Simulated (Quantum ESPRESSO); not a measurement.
Here is a Quantum ESPRESSO 7.5 calculation.

File pw.in:

```
&CONTROL
  calculation = 'scf'
  prefix = 'pwscf'
  outdir = './tmp'
  pseudo_dir = './pseudo'
  tprnfor = .true.
  tstress = .true.
  disk_io = 'low'
/
&SYSTEM
  ibrav = 0
  celldm(1) = 8
  nat = 6
  ntyp = 2
  ecutwfc = 68
  nbnd = 33
  input_dft = 'r2scan'
  occupations = 'smearing'
  smearing = 'fd'
  degauss = 0.00367493
  nosym = .true.
/
&ELECTRONS
  conv_thr = 1d-08
  electron_maxstep = 120
  mixing_beta = 0.5
/
ATOMIC_SPECIES
Ca    40.0780 Ca_ONCV_PBE-1.2.upf
Cl    35.4500 Cl_ONCV_PBE-1.2.upf
CELL_PARAMETERS alat
  1.5130183041778   0.0000000000000   0.0000000000000
  0.0000000000000   1.5130183041778   0.0000000000000
  0.0000000000000   0.0000000000000   0.9884036396002
ATOMIC_POSITIONS crystal
Ca     0.0000000000    0.0000000000    0.0000000000
Ca     0.5000000000    0.5000000000    0.5000000000
Cl     0.1967961300    0.8032038700    0.5000000000
Cl     0.3032038700    0.3032038700    0.0000000000
Cl     0.8032038700    0.1967961300    0.5000000000
Cl     0.6967961300    0.6967961300    0.0000000000
K_POINTS automatic
4 4 7 0 0 0
```

The input bands_first_try.in:

```
&CONTROL
  calculation = 'bands'
  prefix = 'pwscf'
  outdir = './tmp'
  pseudo_dir = './pseudo'
  disk_io = 'low'
  verbosity = 'high'
/
&SYSTEM
  ibrav = 0
  celldm(1) = 8
  nat = 6
  ntyp = 2
  ecutwfc = 68
  nbnd = 33
  input_dft = 'r2scan'
  occupations = 'smearing'
  smearing = 'fd'
  degauss = 0.00367493
  nosym = .true.
/
&ELECTRONS
  conv_thr = 1d-08
  electron_maxstep = 120
  mixing_beta = 0.5
  diago_full_acc = .true.
  startingwfc = 'random'
/
ATOMIC_SPECIES
Ca    40.0780 Ca_ONCV_PBE-1.2.upf
Cl    35.4500 Cl_ONCV_PBE-1.2.upf
CELL_PARAMETERS alat
  1.5130183041778   0.0000000000000   0.0000000000000
  0.0000000000000   1.5130183041778   0.0000000000000
  0.0000000000000   0.0000000000000   0.9884036396002
ATOMIC_POSITIONS crystal
Ca     0.0000000000    0.0000000000    0.0000000000
Ca     0.5000000000    0.5000000000    0.5000000000
Cl     0.1967961300    0.8032038700    0.5000000000
Cl     0.3032038700    0.3032038700    0.0000000000
Cl     0.8032038700    0.1967961300    0.5000000000
Cl     0.6967961300    0.6967961300    0.0000000000
K_POINTS crystal
60
 0.0000000000  0.0000000000  0.0000000000 1
 0.0000000000  0.1250000000  0.0000000000 1
 0.0000000000  0.2500000000  0.0000000000 1
 0.0000000000  0.3750000000  0.0000000000 1
 0.0000000000  0.5000000000  0.0000000000 1
 0.1250000000  0.5000000000  0.0000000000 1
 0.2500000000  0.5000000000  0.0000000000 1
 0.3750000000  0.5000000000  0.0000000000 1
 0.5000000000  0.5000000000  0.0000000000 1
 0.4285714286  0.4285714286  0.0000000000 1
 0.3571428571  0.3571428571  0.0000000000 1
 0.2857142857  0.2857142857  0.0000000000 1
 0.2142857143  0.2142857143  0.0000000000 1
 0.1428571429  0.1428571429  0.0000000000 1
 0.0714285714  0.0714285714  0.0000000000 1
 0.0000000000  0.0000000000  0.0000000000 1
 0.0000000000  0.0000000000  0.0625000000 1
 0.0000000000  0.0000000000  0.1250000000 1
 0.0000000000  0.0000000000  0.1875000000 1
 0.0000000000  0.0000000000  0.2500000000 1
 0.0000000000  0.0000000000  0.3125000000 1
 0.0000000000  0.0000000000  0.3750000000 1
 0.0000000000  0.0000000000  0.4375000000 1
 0.0000000000  0.0000000000  0.5000000000 1
 0.0000000000  0.1000000000  0.5000000000 1
 0.0000000000  0.2000000000  0.5000000000 1
 0.0000000000  0.3000000000  0.5000000000 1
 0.0000000000  0.4000000000  0.5000000000 1
 0.0000000000  0.5000000000  0.5000000000 1
 0.1000000000  0.5000000000  0.5000000000 1
 0.2000000000  0.5000000000  0.5000000000 1
 0.3000000000  0.5000000000  0.5000000000 1
 0.4000000000  0.5000000000  0.5000000000 1
 0.5000000000  0.5000000000  0.5000000000 1
 0.4375000000  0.4375000000  0.5000000000 1
 0.3750000000  0.3750000000  0.5000000000 1
 0.3125000000  0.3125000000  0.5000000000 1
 0.2500000000  0.2500000000  0.5000000000 1
 0.1875000000  0.1875000000  0.5000000000 1
 0.1250000000  0.1250000000  0.5000000000 1
 0.0625000000  0.0625000000  0.5000000000 1
 0.0000000000  0.0000000000  0.5000000000 1
 0.0000000000  0.5000000000  0.0000000000 1
 0.0000000000  0.5000000000  0.0625000000 1
 0.0000000000  0.5000000000  0.1250000000 1
 0.0000000000  0.5000000000  0.1875000000 1
 0.0000000000  0.5000000000  0.2500000000 1
 0.0000000000  0.5000000000  0.3125000000 1
 0.0000000000  0.5000000000  0.3750000000 1
 0.0000000000  0.5000000000  0.4375000000 1
 0.0000000000  0.5000000000  0.5000000000 1
 0.5000000000  0.5000000000  0.0000000000 1
 0.5000000000  0.5000000000  0.0625000000 1
 0.5000000000  0.5000000000  0.1250000000 1
 0.5000000000  0.5000000000  0.1875000000 1
 0.5000000000  0.5000000000  0.2500000000 1
 0.5000000000  0.5000000000  0.3125000000 1
 0.5000000000  0.5000000000  0.3750000000 1
 0.5000000000  0.5000000000  0.4375000000 1
 0.5000000000  0.5000000000  0.5000000000 1
```

Contents of bands.in:

```
&CONTROL
  calculation = 'bands'
  prefix = 'pwscf'
  outdir = './tmp'
  pseudo_dir = './pseudo'
  disk_io = 'low'
  verbosity = 'high'
/
&SYSTEM
  ibrav = 0
  celldm(1) = 8
  nat = 6
  ntyp = 2
  ecutwfc = 68
  nbnd = 33
  input_dft = 'r2scan'
  occupations = 'smearing'
  smearing = 'fd'
  degauss = 0.00367493
  nosym = .true.
/
&ELECTRONS
  conv_thr = 1d-08
  electron_maxstep = 120
  mixing_beta = 0.5
  diago_full_acc = .true.
/
ATOMIC_SPECIES
Ca    40.0780 Ca_ONCV_PBE-1.2.upf
Cl    35.4500 Cl_ONCV_PBE-1.2.upf
CELL_PARAMETERS alat
  1.5130183041778   0.0000000000000   0.0000000000000
  0.0000000000000   1.5130183041778   0.0000000000000
  0.0000000000000   0.0000000000000   0.9884036396002
ATOMIC_POSITIONS crystal
Ca     0.0000000000    0.0000000000    0.0000000000
Ca     0.5000000000    0.5000000000    0.5000000000
Cl     0.1967961300    0.8032038700    0.5000000000
Cl     0.3032038700    0.3032038700    0.0000000000
Cl     0.8032038700    0.1967961300    0.5000000000
Cl     0.6967961300    0.6967961300    0.0000000000
K_POINTS crystal
60
 0.0000000000  0.0000000000  0.0000000000 1
 0.0000000000  0.1250000000  0.0000000000 1
 0.0000000000  0.2500000000  0.0000000000 1
 0.0000000000  0.3750000000  0.0000000000 1
 0.0000000000  0.5000000000  0.0000000000 1
 0.1250000000  0.5000000000  0.0000000000 1
 0.2500000000  0.5000000000  0.0000000000 1
 0.3750000000  0.5000000000  0.0000000000 1
 0.5000000000  0.5000000000  0.0000000000 1
 0.4285714286  0.4285714286  0.0000000000 1
 0.3571428571  0.3571428571  0.0000000000 1
 0.2857142857  0.2857142857  0.0000000000 1
 0.2142857143  0.2142857143  0.0000000000 1
 0.1428571429  0.1428571429  0.0000000000 1
 0.0714285714  0.0714285714  0.0000000000 1
 0.0000000000  0.0000000000  0.0000000000 1
 0.0000000000  0.0000000000  0.0625000000 1
 0.0000000000  0.0000000000  0.1250000000 1
 0.0000000000  0.0000000000  0.1875000000 1
 0.0000000000  0.0000000000  0.2500000000 1
 0.0000000000  0.0000000000  0.3125000000 1
 0.0000000000  0.0000000000  0.3750000000 1
 0.0000000000  0.0000000000  0.4375000000 1
 0.0000000000  0.0000000000  0.5000000000 1
 0.0000000000  0.1000000000  0.5000000000 1
 0.0000000000  0.2000000000  0.5000000000 1
 0.0000000000  0.3000000000  0.5000000000 1
 0.0000000000  0.4000000000  0.5000000000 1
 0.0000000000  0.5000000000  0.5000000000 1
 0.1000000000  0.5000000000  0.5000000000 1
 0.2000000000  0.5000000000  0.5000000000 1
 0.3000000000  0.5000000000  0.5000000000 1
 0.4000000000  0.5000000000  0.5000000000 1
 0.5000000000  0.5000000000  0.5000000000 1
 0.4375000000  0.4375000000  0.5000000000 1
 0.3750000000  0.3750000000  0.5000000000 1
 0.3125000000  0.3125000000  0.5000000000 1
 0.2500000000  0.2500000000  0.5000000000 1
 0.1875000000  0.1875000000  0.5000000000 1
 0.1250000000  0.1250000000  0.5000000000 1
 0.0625000000  0.0625000000  0.5000000000 1
 0.0000000000  0.0000000000  0.5000000000 1
 0.0000000000  0.5000000000  0.0000000000 1
 0.0000000000  0.5000000000  0.0625000000 1
 0.0000000000  0.5000000000  0.1250000000 1
 0.0000000000  0.5000000000  0.1875000000 1
 0.0000000000  0.5000000000  0.2500000000 1
 0.0000000000  0.5000000000  0.3125000000 1
 0.0000000000  0.5000000000  0.3750000000 1
 0.0000000000  0.5000000000  0.4375000000 1
 0.0000000000  0.5000000000  0.5000000000 1
 0.5000000000  0.5000000000  0.0000000000 1
 0.5000000000  0.5000000000  0.0625000000 1
 0.5000000000  0.5000000000  0.1250000000 1
 0.5000000000  0.5000000000  0.1875000000 1
 0.5000000000  0.5000000000  0.2500000000 1
 0.5000000000  0.5000000000  0.3125000000 1
 0.5000000000  0.5000000000  0.3750000000 1
 0.5000000000  0.5000000000  0.4375000000 1
 0.5000000000  0.5000000000  0.5000000000 1
```

Potentials or basis: SG15 PBE 1.2.

Command:

```sh
$ OMP_NUM_THREADS=1 mpirun -n 2 pw.x -nk 2 -in pw.in > pw.out
$ OMP_NUM_THREADS=1 mpirun -n 2 pw.x -nk 2 -in bands_first_try.in > bands_first_try.out
$ OMP_NUM_THREADS=1 mpirun -n 2 pw.x -nk 2 -in bands.in > bands.out
```

**Question.** Estimate the band gap along the path.

**Answer.** None (metal or under the smearing width).

**Question.** Predict the largest force.

**Answer.** 0.005 eV/Å.

Stress tensor (GPa, compression positive):
```
-0.19  0.00  0.00
 0.00 -0.19  0.00
 0.00  0.00 -0.33
```

Caveat: the potentials were made for another functional, which shifts forces and pressure; this potential file gives levels or pressures that part from those of other sets; some levels on the path didn't converge.

Run time: the r2SCAN band structure behind this (6 atoms in its input) needed 35 min of wall time on 2 MPI ranks of Intel Xeon Platinum 8259CL (Skylake/Cascade Lake). The host was shared with other jobs, which can slow a run.
